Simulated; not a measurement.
The system is Sn2Ir.

```
Ir Sn
1.0
     0.00000    3.16900    3.16900
     3.16900    0.00000    3.16900
     3.16900    3.16900    0.00000
Ir Sn
1 2
Direct
  0.00000 0.00000 0.00000
  0.75000 0.75000 0.75000
  0.25000 0.25000 0.25000
```

A run of the program on this cell left the log below. Logs are shortened: lines on timing, memory, paths and dates and some standing lists are left out, and cuts for length are marked.

```text
Warning: RAYON_NUM_THREADS=2 ignored (pool sized by the plan → 2); use --threads N
Engine: dft, aarch64-unknown-linux-gnu
Pseudopotentials: kind: paw
Pseudopotential: Ir, paw, valence charge 17, recommended cutoff 420 eV (normal), Ir.paw
Pseudopotential: Sn, paw, valence charge 14, recommended cutoff 420 eV (normal), Sn.paw
Functional definition: PBE
  parameter kappa = 0.804
  parameter beta = 0.06672455060314922
  exchange = pbe_x(kappa = kappa, mu = beta*pi^2/3)
  correlation = pbe_c(beta = beta)
Crystal: 3 atoms, lattice volume = 63.650 Å³
Basis set: ecut = 420 eV, 1243 PW (Γ), exchange–correlation on 60×60×60 points (8 copies of the dense FFT grid, shifted against one another)
Bands: 27, of which v1, the nominal top of the filled ones, is band 23 counted from 1 (22 counted from 0)
Symmetry: 48 space group operations
Space group: Fm-3m (ITA 225), of the structure as read, at distance tolerance 4.0e-5 Å
k-points: 20 of 343
Non-local potential: Ir, projectors of the file, l = 0: 3, l = 1: 2, l = 2: 2, l = 3: 1
Non-local potential: Sn, projectors of the file, l = 0: 2, l = 1: 2, l = 2: 2, l = 3: 2
PAW form: soft (Blöchl's): semilocal exchange-correlation on the pseudo side does not see the compensation charge
PAW one-centre angular grid: Ir, 590 points (default); XC on 64 Gauss nodes
PAW one-centre angular grid: Sn, 590 points (default); XC on 64 Gauss nodes
Initial density: superposition of atomic densities (neutral atoms: chi_scale 0, normalization atom), corrected by the library's trained network
Initial wavefunctions: pseudopotential atomic-orbital guess
Functional: x = pbe(κ = 0.804, μ = 0.2195149727645171), c = pbe(β = 0.06672455060314922)
SCF iter   1: F=—  HF=-23984.499684 eV  |F-HF|=—  |Δ(HF+E_count)|=         —  Δρ=2.35e-3  dr2=4.08e-3  ethr=1.77e-3  ⟨swp⟩=6.5  Hψ=2352  notcnv=0
preconditioner: auto → LDOS  [insulator: Δε(μ)=0.154 eV  Ē_g=17.043 eV  σ=0.011 eV  W_gap=0.88  n_scr=14 (ndim 8)  ℏωp=28.3 eV  f_vac=0.036  D(μ)=1.85/eV (n_scr^D=14)  ε∞_Penn≈3.8  β→1.0]
SCF iter   2: F=—  HF=-23984.499921 eV  |F-HF|=—  |Δ(HF+E_count)|=   2.37e-4  Δρ=1.12e-3  dr2=5.85e-4  ethr=9.08e-6  ⟨swp⟩=2.6  Hψ=996  notcnv=0  defer=14
SCF iter   3: F=—  HF=-23984.499875 eV  |F-HF|=—  |Δ(HF+E_count)|=   4.54e-5  Δρ=3.01e-4  dr2=7.94e-5  ethr=1.30e-6  ⟨swp⟩=2.1  Hψ=1050  notcnv=0  defer=14
SCF iter   4: F=—  HF=-23984.499876 eV  |F-HF|=—  |Δ(HF+E_count)|=   1.96e-7  Δρ=6.87e-5  dr2=4.91e-6  ethr=1.76e-7  ⟨swp⟩=2.0  Hψ=645  notcnv=0  defer=14
iter 5 did not close the SCF: its close was put off for the readings that it lacked (scf_convergence_deferred on its scf_iter line)
SCF iter   5: F=-23984.499875 eV  HF=-23984.499875 eV  |F-HF|=5.79e-8  |Δ(HF+E_count)|=   5.85e-7  Δρ=1.15e-5  dr2=6.81e-8  ethr=1.09e-8  ⟨swp⟩=2.0  Hψ=651  notcnv=0  defer=14
SCF iter   6: F=-23984.499875 eV  HF=-23984.499875 eV  |F-HF|=4.84e-10  |Δ(HF+E_count)|=   1.86e-8  Δρ=2.22e-6  dr2=2.30e-9  ethr=1.51e-10  ⟨swp⟩=8.2  Hψ=3641  notcnv=0
SCF 1 converged in 6 iterations: F = -23984.499875 eV  dr2 = 2.30e-9
  greatest PAW one-centre occupation: 1.000 electrons in one spin orbital (limit 2), on the Ir atom at site 0 (counted from 0), in its partial waves of l = 0
SCF converged after 6 iterations
Free energy (F): -23984.499875 eV
Harris-Foulkes:  -23984.499875 eV  (|F-HF|=4.84e-10)
Internal energy: -23984.499763 eV  (E = F + TS)
E sigma→0 (E₀):  -23984.499819 eV
Entropy (-TS):   -0.000112 eV (-0.037 meV/atom)
Fermi energy:    14.784431 eV
--- Per-component energies (eV) ---
  E_band       = -301.675121
  E_kinetic    = 1002.807286
  E_local      = -3255.646704  (includes V_loc(G=0)·N_el)
  E_nonlocal   = 10.668906
  E_hartree    = 1693.974461
  E_xc         = -1033.311616
  E_vxc        = -493.220227  (∫ρ·V_xc dr)
  E_paw        = -17503.625921  (= ΣΔE_a)
  E_vpaw       = -954.232950  (= ΣTr[D̂ρ^β])
  E_aug_tail   = 0.000063  (compensation charges beyond the density's cutoff)
  E_ewald      = -4899.366238
  E_smearing   = -0.000112  (= −TS)
  E_closure    = -0.000000  (closes the sum)
  Σ components = -23984.499875   (vs F -23984.499875, Δ=0.00e0)
--- Forces (eV/Å), atoms counted from 1 ---
  atom   1  Ir    -0.00000000     0.00000000     0.00000000
  atom   2  Sn    -0.00000000     0.00000000     0.00000000
  atom   3  Sn    -0.00000000    -0.00000000    -0.00000000
  max |Σ_I F_I| component: 5.55e-17 eV/Å
--- Stress (GPa, compression-positive) ---
        5.171546       0.000000      -0.000000
       -0.000000       5.171546      -0.000000
        0.000000      -0.000000       5.171546
  P = ⅓ Tr σ = 5.1715 GPa (51.715 kbar)
--- Band table (eV; the first three rows and the last of 20) ---
  k-point 0: bands = ["-76.6929", "-33.6401", "-33.6401", "-33.6401", "-6.7400", "-6.7400", "-6.6215", "-6.6215", "-6.6215", "-6.4626", "-6.4626", "-6.4626", "-6.3284", "-6.3284", "3.2662", "10.4188", "10.4188", "10.4188", "12.6472", "12.6666", "12.6666", "18.4414", "18.4414", "18.4414", "18.7700", "18.7700", "18.7700"]
  k-point 1: bands = ["-76.6929", "-33.6404", "-33.6401", "-33.6401", "-6.7199", "-6.7199", "-6.6195", "-6.6135", "-6.6135", "-6.4700", "-6.4700", "-6.4673", "-6.3495", "-6.3495", "3.5188", "9.5768", "10.5451", "10.5451", "12.5787", "12.5787", "13.5873", "15.9493", "17.3285", "17.3285", "18.5720", "18.9954", "18.9954"]
  k-point 2: bands = ["-76.6929", "-33.6409", "-33.6402", "-33.6402", "-6.6637", "-6.6637", "-6.6062", "-6.5910", "-6.5910", "-6.4910", "-6.4910", "-6.4871", "-6.4080", "-6.4080", "4.2476", "8.2811", "10.8260", "10.8260", "12.4961", "12.4961", "13.3441", "15.3220", "15.9879", "15.9879", "17.8462", "19.0102", "19.0102"]
  k-point 19: bands = ["-76.6929", "-33.6411", "-33.6409", "-33.6403", "-6.6474", "-6.6363", "-6.6102", "-6.5792", "-6.5404", "-6.5338", "-6.5096", "-6.4863", "-6.4433", "-6.4217", "6.9390", "7.0298", "9.2751", "10.2394", "12.1006", "12.1096", "12.6296", "12.9840", "14.0064", "17.4849", "18.8584", "20.1822", "21.3745"]
```

Problem. What input gives this log?

Solution. Single point with PBE, no spin polarisation. The files as run (others can give the same):

input.yaml
```yaml
crystal:
  lattice:
    - [0.0, 3.169, 3.169]
    - [3.169, 0.0, 3.169]
    - [3.169, 3.169, 0.0]
  atoms:
    - { symbol: Ir, position: [0.0, 0.0, 0.0] }
    - { symbol: Sn, position: [0.75, 0.75, 0.75] }
    - { symbol: Sn, position: [0.25, 0.25, 0.25] }
hamiltonian:
  xc: pbe
  pseudopotentials: { kind: paw }
kpoints:
  mp_grid: { grid: [7, 7, 7] }
scf:
  occupations: { method: gaussian, width: 0.011 }
output:
  forces: true
  stress: true
  eigenvalues: true
  write_density: true
  write_potential: true
  elf: true
  volumetric_format: npy
```

Potentials or basis: built-in PAW.
Launch:
```bash
$ dft run input.yaml --threads 2 --pin off --max-ram 5632MiB --backend cpu --events-out ev --progress --plain --runs-dir out
```
